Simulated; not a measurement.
An 18-atom cell of MgSb2O6 (P4_2/mnm) from a materials database at its r2SCAN geometry, run at 2 levels of theory. Calculated for a static, non-magnetic cell.

The HSE06 input:
```yaml
crystal:
  lattice:
    - [4.6674071428, 0.0, 0.0]
    - [0.0, 4.6674071428, 0.0]
    - [0.0, 0.0, 9.2634455716]
  atoms:
    - { symbol: Mg, position: [0.0, 0.0, 0.0] }
    - { symbol: Mg, position: [0.5, 0.5, 0.5] }
    - { symbol: Sb, position: [0.5, 0.5, 0.8322910577] }
    - { symbol: Sb, position: [0.0, 0.0, 0.3322910577] }
    - { symbol: Sb, position: [0.5, 0.5, 0.1677089423] }
    - { symbol: Sb, position: [0.0, 0.0, 0.6677089423] }
    - { symbol: O, position: [0.6984440849, 0.6984440849, 0.672000662] }
    - { symbol: O, position: [0.3015559151, 0.3015559151, 0.672000662] }
    - { symbol: O, position: [0.6984440849, 0.6984440849, 0.327999338] }
    - { symbol: O, position: [0.1984440849, 0.8015559151, 0.172000662] }
    - { symbol: O, position: [0.8015559151, 0.1984440849, 0.172000662] }
    - { symbol: O, position: [0.8015559151, 0.1984440849, 0.827999338] }
    - { symbol: O, position: [0.3100945696, 0.3100945696, 0.0] }
    - { symbol: O, position: [0.1899054304, 0.8100945696, 0.5] }
    - { symbol: O, position: [0.8100945696, 0.1899054304, 0.5] }
    - { symbol: O, position: [0.6899054304, 0.6899054304, 0.0] }
    - { symbol: O, position: [0.3015559151, 0.3015559151, 0.327999338] }
    - { symbol: O, position: [0.1984440849, 0.8015559151, 0.827999338] }
kpoints:
  mp_grid: { grid: [4, 4, 2] }
  band_path:
    path:
      - [0.0, 0.0, 0.0]
      - [0.0, 0.5, 0.0]
      - [0.5, 0.5, 0.0]
      - [0.0, 0.0, 0.5]
      - [0.0, 0.5, 0.5]
      - [0.5, 0.5, 0.5]
    npoints: 1
hamiltonian:
  xc: hse06
scf:
  occupations: { method: fixed }
  n_extra_bands: 8
output:
  forces: true
  stress: true
  eigenvalues: true
```

Main results, then, where recorded, the levels near the gap in eV from the Fermi energy (columns number the bands from 0), one row a point of the path (Γ, X, M, Z, R, A):
```
Crystal: 18 atoms, lattice volume = 201.801 Å³
Symmetry: 16 space group operations
Space group: P42/mnm (ITA 136)
```
```
Basis set: ecut = 420 eV, 3903 PW (Γ)
Bands: 84, of which v1, the nominal top of the filled ones, is band 76 counted from 1 (75 counted from 0)
k-points: 12 of 32
Exchange kernel: α = 0.2500, screened, ω = 0.2079 Å⁻¹, Wigner–Seitz truncation, v(0) = 1043.6101 eV·Å³, q-mesh 4×4×2
hybrid outer 1: dexx = +6.624e-2 eV, tail = 4.41e-4 eV
hybrid outer 2: dexx = +4.997e-6 eV, tail = 9.39e-8 eV, Δε = 2.93e-3 eV, ΔF = 1.15e-2 eV/Å
hybrid outer 3: dexx = +3.267e-9 eV, tail = 1.18e-9 eV, Δε = 5.15e-5 eV, ΔF = 3.76e-5 eV/Å
Free energy (F): -36611.312098 eV
Fermi energy:    7.655446 eV
--- Forces (eV/Å), atoms counted from 1 ---
  atom   1  Mg      0.00000      0.00000      0.00000
  atom   2  Mg      0.00000      0.00000      0.00000
  atom   3  Sb      0.00000      0.00000      0.02094
  atom   4  Sb      0.00000      0.00000      0.02094
  atom   5  Sb      0.00000      0.00000    -0.02094
  atom   6  Sb      0.00000      0.00000    -0.02094
  atom   7  O       0.02560      0.02560      0.14688
  atom   8  O     -0.02560    -0.02560      0.14688
  atom   9  O       0.02560      0.02560    -0.14688
  atom  10  O       0.02560    -0.02560      0.14688
  atom  11  O     -0.02560      0.02560      0.14688
  atom  12  O     -0.02560      0.02560    -0.14688
  atom  13  O       0.19808      0.19808      0.00000
  atom  14  O     -0.19808      0.19808      0.00000
  atom  15  O       0.19808    -0.19808      0.00000
  atom  16  O     -0.19808    -0.19808      0.00000
  atom  17  O     -0.02560    -0.02560    -0.14688
  atom  18  O       0.02560    -0.02560    -0.14688
--- Stress (GPa, compression-positive) ---
       -1.304664       0.000000       0.000000
        0.000000      -1.304664       0.000000
        0.000000       0.000000      -2.255115
  P = ⅓ Tr σ = -1.6215 GPa (-16.215 kbar)
```
```tsv
band_73	band_74	band_75	band_76	band_77	band_78
-0.698	-0.698	0.000	3.203	5.500	6.851
-0.971	-0.668	-0.668	5.930	5.930	6.999
-1.040	-0.736	-0.736	5.518	5.518	6.241
-0.708	-0.254	-0.254	4.344	4.344	7.829
-0.908	-0.684	-0.684	6.114	6.114	6.887
-0.972	-0.901	-0.901	5.714	5.714	6.083
```

With HSE06 the gap is 3.20 eV and direct, at Γ.

PBE0. Against the first input these blocks differ (the band path and keys that only write files left aside):
```yaml
hamiltonian:
  xc: pbe0
```

```
Basis set: ecut = 420 eV, 3903 PW (Γ)
Bands: 84, of which v1, the nominal top of the filled ones, is band 76 counted from 1 (75 counted from 0)
k-points: 12 of 32
Exchange kernel: α = 0.2500, full range, Wigner–Seitz truncation, v(0) = 11884.7311 eV·Å³, q-mesh 4×4×2
hybrid outer 1: dexx = +8.699e-2 eV, tail = 5.06e-4 eV
hybrid outer 2: dexx = +7.032e-6 eV, tail = 1.26e-7 eV, Δε = 3.21e-3 eV, ΔF = 1.13e-2 eV/Å
hybrid outer 3: dexx = +4.201e-9 eV, tail = 1.54e-9 eV, Δε = 5.71e-5 eV, ΔF = 2.11e-5 eV/Å
Free energy (F): -36609.567286 eV
Fermi energy:    7.254873 eV
--- Forces (eV/Å), atoms counted from 1 ---
  atom   1  Mg      0.00000      0.00000      0.00000
  atom   2  Mg      0.00000      0.00000      0.00000
  atom   3  Sb      0.00000      0.00000      0.01906
  atom   4  Sb      0.00000      0.00000      0.01906
  atom   5  Sb      0.00000      0.00000    -0.01906
  atom   6  Sb      0.00000      0.00000    -0.01906
  atom   7  O       0.02802      0.02802      0.15014
  atom   8  O     -0.02802    -0.02802      0.15014
  atom   9  O       0.02802      0.02802    -0.15014
  atom  10  O       0.02802    -0.02802      0.15014
  atom  11  O     -0.02802      0.02802      0.15014
  atom  12  O     -0.02802      0.02802    -0.15014
  atom  13  O       0.19979      0.19979      0.00000
  atom  14  O     -0.19979      0.19979      0.00000
  atom  15  O       0.19979    -0.19979      0.00000
  atom  16  O     -0.19979    -0.19979      0.00000
  atom  17  O     -0.02802    -0.02802    -0.15014
  atom  18  O       0.02802    -0.02802    -0.15014
--- Stress (GPa, compression-positive) ---
       -1.422166       0.000000       0.000000
        0.000000      -1.422166       0.000000
        0.000000       0.000000      -2.289166
  P = ⅓ Tr σ = -1.7112 GPa (-17.112 kbar)
```
```tsv
band_73	band_74	band_75	band_76	band_77	band_78
-0.694	-0.694	0.000	3.938	6.282	7.631
-0.977	-0.671	-0.671	6.708	6.708	7.787
-1.047	-0.736	-0.736	6.291	6.291	7.020
-0.706	-0.257	-0.257	5.102	5.102	8.619
-0.911	-0.688	-0.688	6.895	6.895	7.674
-0.976	-0.902	-0.902	6.491	6.491	6.860
```

PBE0 gives a direct gap of 3.94 eV at Γ. The mean pressure at these positions is -1.7 GPa, compression counted positive. (The program warns that its thresholds are loose for a hybrid's stress.)

Totals of different functionals can't be compared.

No spin-orbit coupling is included; it can move band edges with weight on the heavy atoms by tenths of an eV.

The meshes of the hybrids are coarse, so their gaps aren't converged to the digits shown.

Wall times with 18 atoms in the input: PBE band structure, 27 s; r2SCAN relaxation, 43 s; PBE relaxation, 50 s; PBE0 single point, 1.8 min; HSE06 single point, 1.9 min. They ran on one NVIDIA H100 GPU, with 4 threads of AMD EPYC 7R13 (Zen 3). Each time covers all that its run computed. The hosts were shared, so the times are rough. The program was a development build.
